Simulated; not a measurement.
Computed properties of K₃IO

```
K I O
1.0
     5.28300    0.00000    0.00000
     0.00000    5.28300    0.00000
     0.00000    0.00000    5.28300
K I O
3 1 1
Direct
  0.50000 0.00000 0.00000
  0.00000 0.50000 0.00000
  0.00000 0.00000 0.50000
  0.50000 0.50000 0.50000
  0.00000 0.00000 0.00000
```

Atoms are numbered in the order listed.

The cell is COD entry 8103885, as deposited and not checked against the literature; nothing was relaxed.

No spin–orbit coupling, which matters for the heavy atoms here.

Methods: DFT, PBE, all-electron LAPW, scalar-relativistic; DFT, PBE, PAW with the program's default frozen-core files, scalar-relativistic; DFT, PBE, all-electron PAW with datasets made for the crystal, scalar-relativistic.

For LAPW: a Γ-centred 5×5×5 k mesh, Fermi–Dirac smearing of 0.02 eV, basis error target 1 meV/atom, no spin polarisation. PAW takes a cutoff of 420 eV at this cell. The crystal-made all-electron datasets (AE datasets) take a cutoff of 220 eV at this cell. The runs share mesh, smearing and spin set-up. Values come from LAPW unless marked.

Spin–orbit coupling is left out, which moves gradients at and beside heavy atoms by some per cent and at worst by a factor of two.

```
Pressure at this cell                                                                                                  : 1.09 GPa
Band gap                                                                                                               : 1.14 eV, direct at Γ
Löwdin charges (with 0.31 e of the cell spilling out of the atomic basis, so their sizes and signs hang on that basis) : K1 0.73, I4 -0.57, O5 -1.31 e
Bader charges (from the PAW run)                                                                                       : K1 +0.76, I4 -0.82, O5 -1.48 e
Field gradients Vzz (crystal-made datasets)                                                                            : K1 -8.11 (η = 0.00), I4 0 (under 0.004), O5 0 (under 0.004) in 10²¹ V/m²
Volume per atom                                                                                                        : 29.49 Å³
```

Run times: 3 timed runs behind this (inputs of 5 atoms) took 14 to 33 s of wall time each, on 2 threads (processor not recorded). The program was a development build.
